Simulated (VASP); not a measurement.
# RbCl (Pm-3m) in VASP: a series of runs

One crystal, RbCl, is run at these levels: LDA, PBE, PBEsol, RPBE; tasks: band structure.

Everything below comes from runs of VASP 6.6.1. Logs are shortened: lines on timing, memory, paths and dates and some standing lists are left out, and cuts for length are marked.

### 1 The structure

The structure is cubic, space group Pm-3m (No. 221). Conventional cell: a = 3.936 Å, b = 3.936 Å, c = 3.936 Å, α = 90.00°, β = 90.00°, γ = 90.00°. Rb (site symmetry m-3m) has 8 Cl at 3.41 Å as nearest neighbours. Cl (site symmetry m-3m) has 8 Rb at 3.41 Å as nearest neighbours.

Measurements of this composition are mostly on another form, of space group No. 225.

### 2 Band structure, LDA

File POSCAR:

```
RbCl
1.0
    3.9359705100      0.0000000000      0.0000000000
    0.0000000000      3.9359705100      0.0000000000
    0.0000000000      0.0000000000      3.9359705100
Rb Cl
1 1
Direct
    0.0000000000      0.0000000000      0.0000000000
    0.5000000000      0.5000000000      0.5000000000
```

File INCAR.step1:

```
SYSTEM = RbCl
  PREC = Accurate
  ENCUT = 520
  EDIFF = 1E-6
  ISMEAR = -1
  SIGMA = 0.05
  LREAL = .False.
  LASPH = .True.
  NELM = 60
  ALGO = Fast
  ISIF = 2
  LWAVE = .False.
  LCHARG = .True.
  GGA = CA
  NBANDS = 15
```

File KPOINTS.step1:

```
Automatic mesh
0
Gamma
  7 7 7
  0 0 0
```

File INCAR.step2:

```
SYSTEM = RbCl
  PREC = Accurate
  ENCUT = 520
  EDIFF = 1E-6
  ISMEAR = 0
  SIGMA = 0.05
  LREAL = .False.
  LASPH = .True.
  NELM = 60
  ALGO = Fast
  ISIF = 2
  LWAVE = .False.
  LCHARG = .False.
  GGA = CA
  NBANDS = 15
  ICHARG = 11
```

File KPOINTS.step2:

```
path GXMGRX,MR
20
line-mode
reciprocal
 0.0000000000  0.0000000000  0.0000000000  G
 0.0000000000  0.5000000000  0.0000000000  X

 0.0000000000  0.5000000000  0.0000000000  X
 0.5000000000  0.5000000000  0.0000000000  M

 0.5000000000  0.5000000000  0.0000000000  M
 0.0000000000  0.0000000000  0.0000000000  G

 0.0000000000  0.0000000000  0.0000000000  G
 0.5000000000  0.5000000000  0.5000000000  R

 0.5000000000  0.5000000000  0.5000000000  R
 0.0000000000  0.5000000000  0.0000000000  X

 0.5000000000  0.5000000000  0.0000000000  M
 0.5000000000  0.5000000000  0.5000000000  R
```

Potentials or basis: VASP PAW LDA potentials, release 64 (Rb_sv, Cl).

The run is started by

```console
$ cat potpaw_LDA.64/Rb_sv/POTCAR potpaw_LDA.64/Cl/POTCAR > POTCAR
$ cp INCAR.step1 INCAR
$ cp KPOINTS.step1 KPOINTS
$ mpirun -np 1 vasp_std > vasp.out
$ cp INCAR.step2 INCAR
$ cp KPOINTS.step2 KPOINTS
$ mpirun -np 1 vasp_std > vasp.out
```

OUTCAR:

```text
SYSTEM = RbCl
   PREC = Accurate
   ENCUT = 520
   EDIFF = 1E-6
   ISMEAR = 0
   LREAL = .False.
   LASPH = .True.
   NELM = 60
   ISIF = 2
   GGA = CA
   ICHARG = 11

 ion  position               nearest neighbor table
   1  0.000  0.000  0.000-   2 3.41   2 3.41   2 3.41   2 3.41   2 3.41   2 3.41   2 3.41   2 3.41

   2  0.500  0.500  0.500-   1 3.41   1 3.41   1 3.41   1 3.41   1 3.41   1 3.41   1 3.41   1 3.41

  LATTYP: Found a simple cubic cell.
 ALAT       =     3.9359705100

  Lattice vectors:

 A1 = (   3.9359705100,   0.0000000000,   0.0000000000)
 A2 = (   0.0000000000,   3.9359705100,   0.0000000000)
 A3 = (   0.0000000000,   0.0000000000,   3.9359705100)

Analysis of symmetry for initial positions (statically):
=====================================================================
 Subroutine PRICEL returns:
 Original cell was already a primitive cell.

 Routine SETGRP: Setting up the symmetry group for a
 simple cubic supercell.

 Subroutine GETGRP returns: Found 48 space group operations
 (whereof 48 operations were pure point group operations)
 out of a pool of 48 trial point group operations.

The static configuration has the point symmetry O_h .

Analysis of symmetry for dynamics (positions and initial velocities):
=====================================================================
 Subroutine PRICEL returns:
 Original cell was already a primitive cell.

 Routine SETGRP: Setting up the symmetry group for a
 simple cubic supercell.

 Subroutine GETGRP returns: Found 48 space group operations
 (whereof 48 operations were pure point group operations)
 out of a pool of 48 trial point group operations.

The dynamic configuration has the point symmetry O_h .

 Subroutine INISYM returns: Found 48 space group operations
 (whereof 48 operations are pure point group operations),
 and found     1 'primitive' translations

----------------------------------------------------------------------------------------

                                     Primitive cell

  volume of cell :      60.9755

  direct lattice vectors                    reciprocal lattice vectors
     3.935970510  0.000000000  0.000000000     0.254066944  0.000000000  0.000000000
     0.000000000  3.935970510  0.000000000     0.000000000  0.254066944  0.000000000
     0.000000000  0.000000000  3.935970510     0.000000000  0.000000000  0.254066944

  length of vectors
     3.935970510  3.935970510  3.935970510     0.254066944  0.254066944  0.254066944

  position of ions in fractional coordinates (direct lattice)
     0.000000000  0.000000000  0.000000000
     0.500000000  0.500000000  0.500000000

  ion indices of the primitive-cell ions
   primitive index   ion index
                 1           1
                 2           2

----------------------------------------------------------------------------------------

 KPOINTS: path GXMGRX,MR

Interpolating k-points between supplied coordinates.

 Line segments in fractional coordinates (reciprocal lattice):
    0.000000  0.000000  0.000000  ...  0.000000  0.500000  0.000000
    0.000000  0.500000  0.000000  ...  0.500000  0.500000  0.000000
    0.500000  0.500000  0.000000  ...  0.000000  0.000000  0.000000
    0.000000  0.000000  0.000000  ...  0.500000  0.500000  0.500000
    0.500000  0.500000  0.500000  ...  0.000000  0.500000  0.000000
    0.500000  0.500000  0.000000  ...  0.500000  0.500000  0.500000

 Generated    20 points on each line segment, for a total of    120 k-points:

 Following reciprocal coordinates:
            Coordinates               Weight
  0.000000  0.000000  0.000000      0.008333
  0.000000  0.026316  0.000000      0.008333
  0.000000  0.052632  0.000000      0.008333
  0.000000  0.078947  0.000000      0.008333
  0.000000  0.105263  0.000000      0.008333
  0.000000  0.131579  0.000000      0.008333
[... 16 lines left out ...]
  0.052632  0.500000  0.000000      0.008333
  0.078947  0.500000  0.000000      0.008333
 [... further k-points ...]
   k-points           NKPTS =    120   k-points in BZ     NKDIM =    120   number of bands    NBANDS=     15
   number of dos      NEDOS =    301   number of ions     NIONS =      2
   total plane-waves  NPLWV =  27000
   dimension x,y,z NGX =    30 NGY =   30 NGZ =   30
   dimension x,y,z NGXF=    60 NGYF=   60 NGZF=   60
   ions per type =               1   1
   NGX,Y,Z   is equivalent  to a cutoff of  12.67, 12.67, 12.67 a.u.
   NGXF,Y,Z  is equivalent  to a cutoff of  25.34, 25.34, 25.34 a.u.
 SYSTEM =  RbCl
   PREC   = accura    normal or accurate (medium, high low for compatibility)
   ISTART =      0    job   : 0-new  1-cont  2-samecut
   ICHARG =     11    charge: 1-file 2-atom 10-const
   ISPIN  =      1    spin polarized calculation?
   LNONCOLLINEAR =      F non collinear calculations
   LSORBIT =      F    spin-orbit coupling
   LASPH  =      T    aspherical Exc in radial PAW
   ENCUT  =  520.0 eV  38.22 Ry    6.18 a.u.   7.32  7.32  7.32*2*pi/ulx,y,z
   NELM   =     60;   NELMIN=  2; NELMDL=  0     # of ELM steps
   EDIFF  = 0.1E-05   stopping-criterion for ELM
   LREAL  =      F    real-space projection
   EDIFFG = 0.1E-04   stopping-criterion for IOM
   NSW    =      0    number of steps for IOM
   IBRION =     -1    ionic relax: 0-MD 1-quasi-New 2-CG
   NFREE  =      0    steps in history (QN), initial steepest desc. (CG)
   ISIF   =      2    stress and relaxation
   ISYM   =      2    0-nonsym 1-usesym 2-fastsym
   POTIM  = 0.5000    time-step for ionic-motion
   TEBEG  =    0.0;   TEEND  =   0.0 temperature during run
   PSTRESS=    0.0 pullay stress
   NELECT =      16.0000    total number of electrons
   NUPDOWN=      -1.0000    fix difference up-down
   EMIN   =  10.00;   EMAX   =-10.00  energy-range for DOS
   EFERMI =   0.00;   METHOD = LEGACY
   ISMEAR =     0;   SIGMA  =   0.05  broadening in eV -4-tet -1-fermi 0-gaus
   EFERMI_NEDOS =   21; number of points for ismear=-14 and -15
   IALGO  =     68    algorithm
   IMIX   =      4    mixing-type and parameters
     AMIX     =   0.40;   BMIX     =  1.00
     AMIX_MAG =   1.60;   BMIX_MAG =  1.00
  volume/ion in A,a.u.               =      30.49       205.74
  Fermi-wavevector in a.u.,A,eV,Ry     =   1.048085  1.980593 14.945745  1.098481
  Thomas-Fermi vector in A             =   2.182992
   LORBIT       =      0    0 simple, 1 ext, 2 COOP (PROOUT), +10 PAW based schemes
   GGA     = CA    functional components
   LHFCALC =     F    Hartree Fock is set to
   AEXX    =    0.0000 exact exchange contribution
   IVDW    =     0    specifies the selected vdW correction
   LEPSILON=     F    determine dielectric tensor
   LRPA    =     F    only Hartree local field effects (RPA)
 non-spin polarized calculation
 RMM-DIIS sequential band-by-band and
 Gauss-broadening in eV      SIGMA  =   0.05
  energy-cutoff  :      520.00
  volume of cell :       60.98
 maximum number of plane-waves:      1666
 NGX is ok and might be reduce to    30

 number of electron      15.9999998 magnetization

 Free energy of the ion-electron system (eV)
  ---------------------------------------------------
  ext. energy  EPLUGINS =         0.00000000
  ---------------------------------------------------
  free energy    TOTEN  =        -7.19073955 eV

  energy without entropy =       -7.19073955  energy(sigma->0) =       -7.19073955

 E-fermi :  -0.7024     XC(G=0):  -8.6818

 val. band max:       -1.0075380082   @ k =   0.5000   0.5000   0.0000
 cond. band min:       3.5287543045   @ k =   0.0000   0.0000   0.0000
 fundamental gap:      4.5362923127
 Fermi energy:        -0.7024326704

 k-point     1 :       0.0000    0.0000    0.0000
  band No.  band energies     occupation
      1     -25.4102      2.00000
      2     -13.3117      2.00000
      3      -9.3878      2.00000
      4      -9.3878      2.00000
      5      -9.3878      2.00000
      6      -1.1042      2.00000
      7      -1.1042      2.00000
      8      -1.1042      2.00000
      9       3.5288      0.00000
     10       4.9152      0.00000
     11       4.9152      0.00000
     12       9.8442      0.00000
     13       9.8442      0.00000
     14       9.8442      0.00000
     15      12.8015      0.00000

 k-point     2 :       0.0000    0.0263    0.0000
  band No.  band energies     occupation
      1     -25.4099      2.00000
      2     -13.3118      2.00000
      3      -9.3896      2.00000
      4      -9.3873      2.00000
      5      -9.3873      2.00000
      6      -1.1184      2.00000
      7      -1.1049      2.00000
      8      -1.1049      2.00000
      9       3.5478      0.00000
     10       4.9208      0.00000
     11       4.9317      0.00000
     12       9.8381      0.00000
     13       9.8381      0.00000
     14       9.8488      0.00000
     15      12.8091      0.00000

 k-point     3 :       0.0000    0.0526    0.0000
  band No.  band energies     occupation
      1     -25.4091      2.00000
      2     -13.3122      2.00000
      3      -9.3950      2.00000
      4      -9.3858      2.00000
      5      -9.3858      2.00000
      6      -1.1601      2.00000
      7      -1.1072      2.00000
      8      -1.1072      2.00000
      9       3.6040      0.00000
     10       4.9378      0.00000
     11       4.9809      0.00000
     12       9.8203      0.00000
     13       9.8203      0.00000
     14       9.8623      0.00000
     15      12.6133      0.00000
[... 343 lines left out ...]
 k-point    23 :       0.0526    0.5000    0.0000
  band No.  band energies     occupation
      1     -25.3713      2.00000
      2     -13.3364      2.00000
      3      -9.6172      2.00000
      4      -9.3294      2.00000
      5      -9.3116      2.00000
      6      -2.5970      2.00000
      7      -1.2445      2.00000
      8      -1.2177      2.00000
      9       6.2780      0.00000
     10       6.7941      0.00000
     11       6.9533      0.00000
     12       8.5103      0.00000
     13       9.4100      0.00000
     14       9.6287      0.00000
     15      10.3235      0.00000

 k-point    24 :       0.0789    0.5000    0.0000
  band No.  band energies     occupation
      1     -25.3702      2.00000
      2     -13.3293      2.00000
      3      -9.6248      2.00000
      4      -9.3494      2.00000
      5      -9.3099      2.00000
      6      -2.5721      2.00000
      7      -1.2703      2.00000
      8      -1.2109      2.00000
      9       6.2766      0.00000
     10       6.8036      0.00000
     11       6.9234      0.00000
     12       8.4909      0.00000
     13       9.3234      0.00000
     14       9.7806      0.00000
     15      10.0404      0.00000

 [... further k-points ...]

------------------------ aborting loop because EDIFF is reached ----------------------------------------

  FORCE on cell =-STRESS in cart. coord.  units (eV):
  Direction    XX          YY          ZZ          XY          YZ          ZX
  --------------------------------------------------------------------------------------
  -------------------------------------------------------------------------------------
  Total       -0.9234051     -0.9234051     -0.9234051     -0.0000000      0.0000000     -0.0000000
  in kB      -24.2631593    -24.2631593    -24.2631593     -0.0000000      0.0000000     -0.0000000
  external PRESSURE =     -24.2631593 kB  Pullay stress =       0.0000000 kB

 VOLUME and BASIS-vectors are now :
 -----------------------------------------------------------------------------
  energy-cutoff  :      520.00
  volume of cell :       60.98
      direct lattice vectors                 reciprocal lattice vectors
     3.935970510  0.000000000  0.000000000     0.254066944  0.000000000  0.000000000
     0.000000000  3.935970510  0.000000000     0.000000000  0.254066944  0.000000000
     0.000000000  0.000000000  3.935970510     0.000000000  0.000000000  0.254066944

 POSITION                                       TOTAL-FORCE (eV/Angst)
 -----------------------------------------------------------------------------------
      0.00000      0.00000      0.00000         0.000000      0.000000      0.000000
      1.96799      1.96799      1.96799         0.000000      0.000000      0.000000
 -----------------------------------------------------------------------------------
    total drift:                                0.000000      0.000000     -0.000000

  FREE ENERGIE OF THE ION-ELECTRON SYSTEM (eV)
  ---------------------------------------------------
  free  energy   TOTEN  =        -7.1907395535 eV

  energy  without entropy=       -7.1907395535  energy(sigma->0) =       -7.19073955
```

Run time: 37 s. Hardware: 1 thread of Intel Xeon 6975P-C (Granite Rapids), shared host; peak memory 0.21 GiB.

What came out:

```yaml
Band_gap_on_the_k_mesh: 4.56 eV, indirect (least direct gap 4.63 eV)
Band_gap_along_the_path: 4.54 eV, indirect (least direct gap 4.63 eV)
```

Levels at the corners of the path, in eV from the valence-band top:
```tsv
point	band 5	band 6	band 7	band 8	band 9	band 10	band 11	band 12
Γ	-8.38	-0.10	-0.10	-0.10	4.54	5.92	5.92	10.85
X	-8.31	-1.61	-0.22	-0.22	7.27	7.81	7.98	9.56
X	-8.31	-1.61	-0.22	-0.22	7.27	7.81	7.98	9.56
M	-8.25	-0.86	-0.86	0.00	5.84	6.64	8.65	8.65
M	-8.25	-0.86	-0.86	0.00	5.84	6.64	8.65	8.65
Γ	-8.38	-0.10	-0.10	-0.10	4.54	5.92	5.92	10.85
Γ	-8.38	-0.10	-0.10	-0.10	4.54	5.92	5.92	10.85
R	-8.72	-1.28	-1.28	-1.28	9.35	9.35	9.35	9.52
R	-8.72	-1.28	-1.28	-1.28	9.35	9.35	9.35	9.52
X	-8.31	-1.61	-0.22	-0.22	7.27	7.81	7.98	9.56
M	-8.25	-0.86	-0.86	0.00	5.84	6.64	8.65	8.65
R	-8.72	-1.28	-1.28	-1.28	9.35	9.35	9.35	9.52
```

Caveat: the log is that of the step along the path at fixed density, whose energy, stress, charges and moments have no meaning. As with any semilocal functional, this LDA gap is likely too small.

(Continued in part 2 of 2.)
